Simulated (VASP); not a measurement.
# SiC (Moissanite 3C) (F-43m) in VASP: evGW0 quasiparticle levels with PBE

Aim: the evGW0 quasiparticle levels of SiC (Moissanite 3C) with PBE.

Program: VASP 6.6.1. These are calculated values, not measurements. Logs are shortened: lines on timing, memory, paths and dates and some standing lists are left out, and cuts for length are marked.

**Experimental background.**

From “Insight into the structural, elastic and electronic properties of a new orthorhombic 6O-SiC polytype”, 2020, pmc:7200658, for a bulk crystal of SiC: band gap 2.4 eV (indirect).

The results are compared with them further down.

### 1 The structure

The structure is cubic, space group F-43m (No. 216). The conventional cell has a = 4.358 Å, b = 4.358 Å, c = 4.358 Å, α = 90.00°, β = 90.00°, γ = 90.00°. Si (site symmetry -43m) is surrounded by 4 C at 1.89 Å. C (site symmetry -43m) has 4 Si at 1.89 Å as nearest neighbours.

### 2 EvGW0 quasiparticle levels, PBE

The input, POSCAR:

```
SiC
1.0
    0.0000000000      2.1790000000      2.1790000000
    2.1790000000      0.0000000000      2.1790000000
    2.1790000000      2.1790000000      0.0000000000
Si C
1 1
Direct
    0.0000000000      0.0000000000      0.0000000000
    0.7500000000      0.7500000000      0.7500000000
```

The input, INCAR.step1:

```
ALGO = Normal
EDIFF = 1E-8
ENCUT = 500
GGA = PE
ISMEAR = 0
KPAR = 4
LASPH = T
LCHARG = F
LREAL = F
LWAVE = T
NELM = 100
PREC = Accurate
SIGMA = 0.01
```

The input, INCAR.step2:

```
ALGO = Exact
EDIFF = 1E-8
ENCUT = 500
GGA = PE
ISMEAR = 0
ISTART = 1
KPAR = 4
LASPH = T
LCHARG = F
LOPTICS = T
LREAL = F
LWAVE = T
NBANDS = 136
NELM = 1
PREC = Accurate
SIGMA = 0.01
```

The input, INCAR.step3:

```
ALGO = EVGW0
EDIFF = 1E-8
ENCUT = 500
ENCUTGW = 200
GGA = PE
ISMEAR = 0
ISTART = 1
KPAR = 4
LASPH = T
LCHARG = F
LREAL = F
LWAVE = F
NBANDS = 136
NBANDSGW = 12
NELMGW = 4
NOMEGA = 50
PREC = Accurate
PRECFOCK = Fast
SIGMA = 0.01
```

The input, KPOINTS:

```
k-points
0
Gamma
  6 6 6
```

Potentials or basis: VASP PAW PBE potentials, release 64 (Si_GW, C_GW).

Run with:

```bash
$ cat potpaw_PBE.64/Si_GW/POTCAR potpaw_PBE.64/C_GW/POTCAR > POTCAR
$ cp INCAR.step1 INCAR
$ mpirun -np 4 vasp_std > vasp.out
$ cp INCAR.step2 INCAR
$ mpirun -np 4 vasp_std > vasp.out
$ cp INCAR.step3 INCAR
$ mpirun -np 4 vasp_std > vasp.out
```

OUTCAR:

```text
EDIFF = 1E-8
   ENCUT = 500
   ENCUTGW = 200
   GGA = PE
   ISMEAR = 0
   ISTART = 1
   LASPH = T
   LREAL = F
   NELMGW = 4
   PREC = Accurate
   PRECFOCK = Fast

 ion  position               nearest neighbor table
   1  0.000  0.000  0.000-   2 1.89   2 1.89   2 1.89   2 1.89
   2  0.750  0.750  0.750-   1 1.89   1 1.89   1 1.89   1 1.89

  LATTYP: Found a face centered cubic cell.
 ALAT       =     4.3580000000

  Lattice vectors:

 A1 = (   0.0000000000,   2.1790000000,   2.1790000000)
 A2 = (   2.1790000000,   0.0000000000,   2.1790000000)
 A3 = (   2.1790000000,   2.1790000000,   0.0000000000)

Analysis of symmetry for initial positions (statically):
=====================================================================
 Subroutine PRICEL returns:
 Original cell was already a primitive cell.

 Routine SETGRP: Setting up the symmetry group for a
 face centered cubic supercell.

 Subroutine GETGRP returns: Found 24 space group operations
 (whereof 24 operations were pure point group operations)
 out of a pool of 48 trial point group operations.

The static configuration has the point symmetry T_d .

Analysis of symmetry for dynamics (positions and initial velocities):
=====================================================================
 Subroutine PRICEL returns:
 Original cell was already a primitive cell.

 Routine SETGRP: Setting up the symmetry group for a
 face centered cubic supercell.

 Subroutine GETGRP returns: Found 24 space group operations
 (whereof 24 operations were pure point group operations)
 out of a pool of 48 trial point group operations.

The dynamic configuration has the point symmetry T_d .

 Subroutine INISYM returns: Found 24 space group operations
 (whereof 24 operations are pure point group operations),
 and found     1 'primitive' translations

----------------------------------------------------------------------------------------

                                     Primitive cell

  volume of cell :      20.6920

  direct lattice vectors                    reciprocal lattice vectors
     0.000000000  2.179000000  2.179000000    -0.229463056  0.229463056  0.229463056
     2.179000000  0.000000000  2.179000000     0.229463056 -0.229463056  0.229463056
     2.179000000  2.179000000  0.000000000     0.229463056  0.229463056 -0.229463056

  length of vectors
     3.081571352  3.081571352  3.081571352     0.397441672  0.397441672  0.397441672

  position of ions in fractional coordinates (direct lattice)
     0.000000000  0.000000000  0.000000000
     0.750000000  0.750000000  0.750000000

  ion indices of the primitive-cell ions
   primitive index   ion index
                 1           1
                 2           2

----------------------------------------------------------------------------------------

 KPOINTS: k-points

Automatic generation of k-mesh.
 Grid dimensions read from file:
 generate k-points for:    6    6    6

 Generating k-lattice:

  Cartesian coordinates                     Fractional coordinates (reciprocal lattice)
    -0.038243843  0.038243843  0.038243843     0.166666667  0.000000000  0.000000000
     0.038243843 -0.038243843  0.038243843     0.000000000  0.166666667  0.000000000
     0.038243843  0.038243843 -0.038243843     0.000000000  0.000000000  0.166666667

  Length of vectors
     0.066240279  0.066240279  0.066240279

  Shift w.r.t. Gamma in fractional coordinates (k-lattice)
     0.000000000  0.000000000  0.000000000

 Subroutine IBZKPT returns following result:
 ===========================================

 Found     16 irreducible k-points:

 Following reciprocal coordinates:
            Coordinates               Weight
  0.000000  0.000000  0.000000      1.000000
  0.166667  0.000000  0.000000      8.000000
  0.333333  0.000000  0.000000      8.000000
  0.500000  0.000000  0.000000      4.000000
  0.166667  0.166667  0.000000      6.000000
  0.333333  0.166667  0.000000     24.000000
[... 8 lines left out ...]
 -0.333333  0.333333  0.166667     24.000000
 -0.333333  0.500000  0.166667     12.000000
   k-points           NKPTS =     16   k-points in BZ     NKDIM =    216   number of bands    NBANDS=    136
   number of dos      NEDOS =    301   number of ions     NIONS =      2
   total plane-waves  NPLWV =  13824
   dimension x,y,z NGX =    24 NGY =   24 NGZ =   24
   dimension x,y,z NGXF=    48 NGYF=   48 NGZF=   48
   ions per type =               1   1
   NGX,Y,Z   is equivalent  to a cutoff of  12.95, 12.95, 12.95 a.u.
   NGXF,Y,Z  is equivalent  to a cutoff of  25.90, 25.90, 25.90 a.u.
 SYSTEM =  unknown system
   PREC   = accura    normal or accurate (medium, high low for compatibility)
   ISTART =      1    job   : 0-new  1-cont  2-samecut
   ICHARG =      0    charge: 1-file 2-atom 10-const
   ISPIN  =      1    spin polarized calculation?
   LNONCOLLINEAR =      F non collinear calculations
   LSORBIT =      F    spin-orbit coupling
   LASPH  =      T    aspherical Exc in radial PAW
   ENCUT  =  500.0 eV  36.75 Ry    6.06 a.u.   5.62  5.62  5.62*2*pi/ulx,y,z
   NELM   =     60;   NELMIN=  2; NELMDL=  0     # of ELM steps
   EDIFF  = 0.1E-07   stopping-criterion for ELM
   LREAL  =      F    real-space projection
   EDIFFG = 0.1E-06   stopping-criterion for IOM
   NSW    =      0    number of steps for IOM
   IBRION =     -1    ionic relax: 0-MD 1-quasi-New 2-CG
   NFREE  =      0    steps in history (QN), initial steepest desc. (CG)
   ISIF   =      0    stress and relaxation
   ISYM   =      3    0-nonsym 1-usesym 2-fastsym
   POTIM  = 0.5000    time-step for ionic-motion
   TEBEG  =    0.0;   TEEND  =   0.0 temperature during run
   PSTRESS=    0.0 pullay stress
   NELECT =       8.0000    total number of electrons
   NUPDOWN=      -1.0000    fix difference up-down
   EMIN   =  10.00;   EMAX   =-10.00  energy-range for DOS
   EFERMI =   0.00;   METHOD = LEGACY
   ISMEAR =     0;   SIGMA  =   0.01  broadening in eV -4-tet -1-fermi 0-gaus
   EFERMI_NEDOS =   21; number of points for ismear=-14 and -15
   IALGO  =     38    algorithm
   IMIX   =      4    mixing-type and parameters
     AMIX     =   0.40;   BMIX     =  1.00
     AMIX_MAG =   1.60;   BMIX_MAG =  1.00
  volume/ion in A,a.u.               =      10.35        69.82
  Fermi-wavevector in a.u.,A,eV,Ry     =   1.192626  2.253736 19.352338  1.422357
  Thomas-Fermi vector in A             =   2.328660
   LORBIT       =      0    0 simple, 1 ext, 2 COOP (PROOUT), +10 PAW based schemes
   GGA     = PE    functional components
   LHFCALC =     T    Hartree Fock is set to
   PRECFOCK=fast      Normal, Fast or Accurate (Low or Medium for compatibility)
   ENCUT4O =  -1.0   cutoff for four orbital integrals eV
   NKREDX  =     1    reduce k-point grid by
   NKREDY  =     1    reduce k-point grid by
   NKREDZ  =     1    reduce k-point grid by
   AEXX    =    1.0000 exact exchange contribution
   HFSCREEN=    0.0000 screening length (either q_TF or 0.3 A-1)
   HFSCREENC=   0.0000 screening length for correlation (either q_TF or 0.3 A-1)
   ENCUTFOCK=  -1.0 apply spherical cutoff to Coloumb kernel
   IVDW    =     0    specifies the selected vdW correction
   LEPSILON=     F    determine dielectric tensor
   LRPA    =     F    only Hartree local field effects (RPA)
   LRPAFORCE           =     F    calculate RPA forces
   ENCUTGW             = 200.0    cutoff for response function in eV
   ENCUTGWSOFT         = 160.0    soft cutoff for Coulomb kernel in GW response function in eV
   ENCUTLF             =  -1.0    cutoff for local field effects
   NELMGW              =     4    number of iterations in solving QP/BSE equation
   NELMHF              =     1    number of iterations in the inner HF iteration
   NKREDLFX            =     1    NKREDLFY  =   1   NKREDLFZ  =   1
 non-spin polarized calculation
 Gauss-broadening in eV      SIGMA  =   0.01
  energy-cutoff  :      500.00
  volume of cell :       20.69
 maximum number of plane-waves:       544
 NGX is ok and might be reduce to    24
  NGX = 14; NGY = 14; NGZ = 14
   NGX = 11   NGY = 11   NGZ = 11
 maximum number of plane-waves:       138

 QP shifts <psi_nk| G(iteration)W_0 |psi_nk>: iteration 1
 for sc-GW calculations column KS-energies equals QP-energies in previous step
 and V_xc(KS)=  KS-energies - (<T + V_ion + V_H > + <T+V_H+V_ion>^1  + <V_x>^1)

 k-point   1 :       0.0000    0.0000    0.0000
  band No.  KS-energies  QP-energies   sigma(KS)   V_xc(KS)     V^pw_x(r,r')   Z            occupation Imag(sigma)

      1      -7.6346      -8.8004     -14.3563     -12.7375     -21.6934       0.7201       2.0000       1.3709
      2       7.7756       7.0454     -15.7344     -14.8048     -17.4257       0.7854       2.0000       0.0543
      3       7.7756       7.0454     -15.7344     -14.8048     -17.4257       0.7854       2.0000       0.0543
      4       7.7756       7.0454     -15.7344     -14.8048     -17.4257       0.7854       2.0000       0.0543
      5      14.0031      14.4036     -12.6644     -13.1793      -7.3923       0.7778       0.0000      -0.1101
      6      15.0729      15.5707     -10.9154     -11.5447      -5.7574       0.7910       0.0000      -0.1048
      7      15.0729      15.5707     -10.9154     -11.5447      -5.7574       0.7910       0.0000      -0.1048
      8      15.0729      15.5707     -10.9154     -11.5447      -5.7574       0.7910       0.0000      -0.1048
      9      22.2642      22.8320     -10.7016     -11.4273      -4.5090       0.7824       0.0000      -0.2813
     10      22.2642      22.8320     -10.7016     -11.4273      -4.5090       0.7824       0.0000      -0.2813
     11      24.2332      24.4395      -9.5257      -9.7915      -2.9121       0.7763       0.0000      -0.4370
     12      25.0359      25.2667      -9.9696     -10.2687      -2.9591       0.7720       0.0000      -0.7371

 k-point   2 :       0.1667    0.0000    0.0000
  band No.  KS-energies  QP-energies   sigma(KS)   V_xc(KS)     V^pw_x(r,r')   Z            occupation Imag(sigma)
[... 999 lines left out ...]
      1      -3.7985      -3.8104     -15.8191      12.0042     -21.9164       0.7257       2.0000       0.6796
      2      -0.7808      -0.7895     -13.9373      13.1448     -18.0519       0.7388       2.0000       0.2829
      3       2.0740       2.0673     -14.0636      16.1287     -17.0642       0.7588       2.0000       0.1069
      4       2.2408       2.2344     -13.6494      15.8818     -16.3936       0.7649       2.0000       0.0929
      5      12.0914      12.0912     -11.3885      23.4796      -6.8985       0.8018       0.0000      -0.0877
      6      15.3960      15.3967     -11.1696      26.5665      -6.0831       0.7995       0.0000      -0.1015
      7      19.1940      19.1958     -11.3976      30.5940      -4.9191       0.7630       0.0000      -0.2509
      8      20.7238      20.7257     -12.2099      32.9361      -5.7158       0.7635       0.0000      -0.2524
      9      22.6706      22.6733     -12.1943      34.8685      -4.6019       0.7391       0.0000      -0.4624
     10      26.0512      26.0536     -11.2394      37.2939      -3.7829       0.7602       0.0000      -0.6276
     11      29.7663      29.7683     -12.3616      42.1306      -4.4952       0.7494       0.0000      -0.8609
     12      32.4054      32.4067     -11.9783      44.3855      -4.0098       0.7633       0.0000      -1.2105
```

It took 5.7 min on 4 MPI ranks of Intel Xeon Platinum 8488C (Sapphire Rapids), shared host; peak memory 0.49 GiB.

Results:

| Property | Result |
| --- | --- |
| Band gap on the k mesh, mean-field level | 1.35 eV, indirect (least direct gap 4.54 eV) |
| Quasiparticle gap | 2.40 eV |
| Least direct quasiparticle gap | 5.85 eV |

Quasiparticle gap after each update of the energies (eV): 2.24, 2.37, 2.39, 2.40

Caveat: bands, screening cutoff and mesh are small and nothing is extrapolated, so the quasiparticle values aren't converged.

### 3 Against experiment

Step 2. Against the measured gap of SiC, 2.4 eV (indirect; quoted in “Insight into the structural, elastic and electronic properties of a new orthorhombic 6O-SiC polytype”, 2020, pmc:7200658), the calculated 2.40 eV is off by 0.00 eV. The value is that of GW on PBE, without temperature or zero-point motion.
